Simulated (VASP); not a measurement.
# Li₂O: relaxation of the cell

Li₂O, Fm-3m (no. 225), 3 atoms in the cell. R2SCAN; PAW potentials O, Li_sv (PBE set).

The cell is changed on purpose: volume scaled by 1.03.

What the run is for: cell; Relaxation passes: 3.

## Input

INCAR.step1:
```
ALGO     = Normal         # electronic algorithm
EDIFF    = 1E-7           # SCF threshold, eV
EDIFFG   = -0.002         # ionic threshold
EFERMI   = MIDGAP       
ENCUT    = 1050           # plane-wave cutoff, eV
GGA_COMPAT= False        
IBRION   = 2              # ionic algorithm
ISIF     = 3              # what is computed and relaxed
ISMEAR   = 0              # smearing method
KPAR     = 4            
LASPH    = True           # aspherical terms in the spheres
LCHARG   = False          # write CHGCAR
LMIXTAU  = True         
LREAL    = False          # projectors in reciprocal space
LWAVE    = False          # write WAVECAR
METAGGA  = R2SCAN         # meta-GGA
NELM     = 120            # most SCF steps
NELMIN   = 4            
NSW      = 80             # ionic steps
POTIM    = 0.5            # step
PREC     = Accurate       # precision mode
SIGMA    = 0.03           # smearing width, eV
```

INCAR.step4, as INCAR.step1 but for:
```
- EDIFFG = -0.002
- IBRION = 2
- ISIF = 3
- NELMIN = 4
- NSW = 80
- POTIM = 0.5
+ ISIF = 2
```

KPOINTS:
```
Automatic mesh
0
Gamma
  10 10 10
  0 0 0
```

POSCAR.step1:
```
Li2O
1.0
    0.0000000000      2.3498940425      2.3498940425
    2.3498940425      0.0000000000      2.3498940425
    2.3498940425      2.3498940425      0.0000000000
O Li
1 2
Direct
    0.0000000000      0.0000000000      0.0000000000
    0.2500000000      0.2500000000      0.2500000000
    0.7500000000      0.7500000000      0.7500000000
```

Commands (each step's output is kept before the next begins):
```
cat potpaw_PBE.64/O/POTCAR potpaw_PBE.64/Li_sv/POTCAR > POTCAR
cp INCAR.step1 INCAR
cp POSCAR.step1 POSCAR
mpirun -np 4 vasp_std > vasp.out
cp CONTCAR POSCAR
mpirun -np 4 vasp_std > vasp.out
cp CONTCAR POSCAR
mpirun -np 4 vasp_std > vasp.out
cp CONTCAR POSCAR
cp INCAR.step4 INCAR
mpirun -np 4 vasp_std > vasp.out
```

## Result

- Volume (A^3): 23.915
- Pressure left (GPa): 0.04
- Ionic steps: 8
- SCF steps in all: 168

Ionic steps (each pass sets up its plane waves anew for its first cell):

| Pass | Step | Energy (eV) | Volume (A^3/atom) | Pressure (GPa) | SCF steps |
|---|---|---|---|---|---|
| 1 | 1 | -16.80299 | 8.6507 | -6.85 | 27 |
| 1 | 2 | -16.84228 | 8.1956 | -2.64 | 15 |
| 1 | 3 | -16.84074 | 7.7604 | 2.82 | 15 |
| 1 | 4 | -16.84701 | 7.9771 | -0.04 | 15 |
| 1 | 5 | -16.84696 | 7.9640 | 0.12 | 12 |
| 1 | 6 | -16.84699 | 7.9716 | 0.02 | 12 |
| 2 | 7 | -16.84540 | 7.9716 | 0.04 | 24 |
| 3 | 8 | -16.84540 | 7.9716 | 0.04 | 24 |

The volume after each pass is 7.9716, 7.9716, 7.9716 A^3/atom.

VASP 6.6.1 took 242 s on 4 cores (Intel Xeon Platinum 8488C (Sapphire Rapids)), a shared host.
